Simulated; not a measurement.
CaZn₂Sb₂: levels along high-symmetry lines

```yaml
crystal:
  lattice:
    - [4.44100, 0.00000, 0.00000]
    - [-2.22050, 3.84602, 0.00000]
    - [0.00000, 0.00000, 7.46400]
  atoms:
    - { symbol: Ca, position: [0.00000, 0.00000, 0.00000] }
    - { symbol: Zn, position: [0.33333, 0.66667, 0.63070] }
    - { symbol: Zn, position: [0.66667, 0.33333, 0.36930] }
    - { symbol: Sb, position: [0.33333, 0.66667, 0.25710] }
    - { symbol: Sb, position: [0.66667, 0.33333, 0.74290] }
```

Atom numbers follow the list: Ca1, Zn2, Zn3, Sb4, Sb5.

The cell is COD entry 7221359, as deposited and not checked against the literature; nothing was relaxed.

Spin–orbit coupling is left out, though it moves levels of the heavy atoms by tenths of an eV or more.

Method: DFT, PBE, all-electron LAPW, scalar-relativistic.

The runs use a Γ-centred 7×7×4 k mesh, Fermi–Dirac smearing of 0.05 eV, basis error target 1 meV/atom, no spin polarisation.

Points in fractions of the reciprocal vectors of this cell: Γ (0, 0, 0), M (0.5, 0, 0), K (0.333, 0.333, 0), A (0, 0, 0.5), L (0.5, 0, 0.5), H (0.333, 0.333, 0.5). The path joins them by straight lines in the order Γ–M–K–Γ–A–L–H–A–L; legs that retrace an earlier one aren't tabulated. Energies are in eV from the Fermi level.

**Question.** List the levels at A between -5 and 4 eV.

**Answer.** -3.95, -2.37, -0.78 (×2), -0.74 (×2), 0.01, 1.57, 2.11 (×2), 2.96, 3.66 (×2), 3.71 (×2).

**Question.** List the levels at M between -5 and 4 eV.

**Answer.** -4.68, -3.17, -2.35, -2.26, -1.39, 0.20, 2.11, 2.20, 3.51, 3.52, 3.61.

**Question.** List the levels at K between -5 and 4 eV.

**Answer.** -4.12, -2.53 (×2), -2.37, 1.88, 2.37 (×2), 3.15, 3.16 (×2).

**Question.** What is the band gap?

**Answer.** None at this level of theory (metallic, semimetallic, or a small gap that the functional closes).

Time and hardware: the run behind this (5 atoms in its input) took 1.7 min on 2 threads (processor not recorded). The program was a development build.
